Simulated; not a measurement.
All numbers below come from DFT PBE, scalar-relativistic, plane waves, PAW.

Settings: cutoff 420 eV, Γ-centred mesh 6×6×6 on the computed 5-atom cell, Gaussian smearing of 0.02 eV; no spin polarisation.

Structure with the computed forces (eV/Å) in the last three columns:

```xyz
5
Lattice="3.2870 1.8978 2.6109 -3.2870 1.8978 2.6109 0.0000 -3.7955 2.6109" Properties=species:S:1:pos:R:3:forces:R:3 pbc="T T T" pressure_GPa=27.35
Tl    0.0000    0.0000    0.2435    0.0000    0.0000   -0.2460
I     0.0000    0.0000    3.8275    0.0000    0.0000  -12.5930
O     1.1808    0.6818    4.7465    8.4730    4.8920    4.2800
O    -1.1808    0.6818    4.7465   -8.4730    4.8920    4.2800
O     0.0000   -1.3635    4.7465    0.0000   -9.7830    4.2800
```

Stress tensor (GPa, compression positive):

```
31.24  0.00  0.00
 0.00 31.24  0.00
 0.00  0.00 19.59
```

Spin–orbit coupling is left out, which can shift energies with elements as heavy as these.

Timing: the PBE single point behind this (5 atoms in its input) took 14 s of wall time on one thread (processor not recorded). The program was a development build.
